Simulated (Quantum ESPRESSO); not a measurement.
## CaMg2Bi2 under changes of volume

One of the cells (29.761 Å³/atom); the others are scaled copies at fixed shape and fractional positions:

```
CELL_PARAMETERS angstrom
4.73000 0.00000 0.00000
-2.36500 4.09630 0.00000
0.00000 0.00000 7.68000
ATOMIC_POSITIONS crystal
Bi 0.66667 0.33333 0.75780
Bi 0.33333 0.66667 0.24220
Ca 0.00000 0.00000 0.00000
Mg 0.66667 0.33333 0.37010
Mg 0.33333 0.66667 0.62990
```

| Item | Value |
| --- | --- |
| Program | Quantum ESPRESSO 7.5 |
| Functional | LDA |
| Potentials or basis | PseudoDojo 0.4.1 SR LDA standard |
| Cutoff | 1143 eV |
| Density cutoff | 4572 eV |
| k mesh | 7 × 7 × 4 |
| Occupations | fermi-dirac, width 0.05 eV |
| Spin | no spin polarisation |

```csv
volume (Å³/atom),energy over the lowest point (meV/atom),pressure (GPa),gap on the mesh (eV)
27.975,1.57,0.9,0.67
28.570,0.00,0.0,0.61
29.166,1.73,-0.9,0.53
29.761,?,?,?
30.356,13.76,-2.3,0.37
30.951,23.48,-2.9,0.29
31.546,35.35,-3.5,0.22
```

What does the run at 29.761 Å³/atom give?

Energy over the lowest point 6.41 meV/atom; pressure -1.6 GPa; gap on the mesh 0.45 eV.

Worked out: A Birch-Murnaghan fit of order 3 (a polynomial in V^(-2/3)) to the other rows has its minimum at 28.55 Å³/atom with B0 = V·E''(V) = 43 GPa and B' = 4.2 at fixed shape and positions, which overstates the stiffness. It gives 6.42 meV/atom at 29.761 Å³/atom, against the run's 6.41, and -dE/dV = -1.6 GPa, against -1.6. A parabola through the other rows of the gap, of slope -3.85 eV per unit of ln V there, gives 0.45 eV, against the run's 0.45.

Energies are extrapolated to zero smearing.

Caveats: spin-orbit coupling is left out, which as a rule narrows the gap of such compounds by several tenths of an eV; an odd mesh through Γ misses points on the zone boundary, where band edges often lie (some runs).

Run times: 7 timed runs behind this (LDA single point; inputs of 5 atoms) needed 43 to 49 s of wall time each (median 45 s), on 2 MPI ranks of AMD EPYC 9R45 (Zen 5). Launch command: `OMP_NUM_THREADS=1 mpirun -n 2 pw.x -nk 2 -in pw.in > pw.out`. The hosts were shared with other jobs.
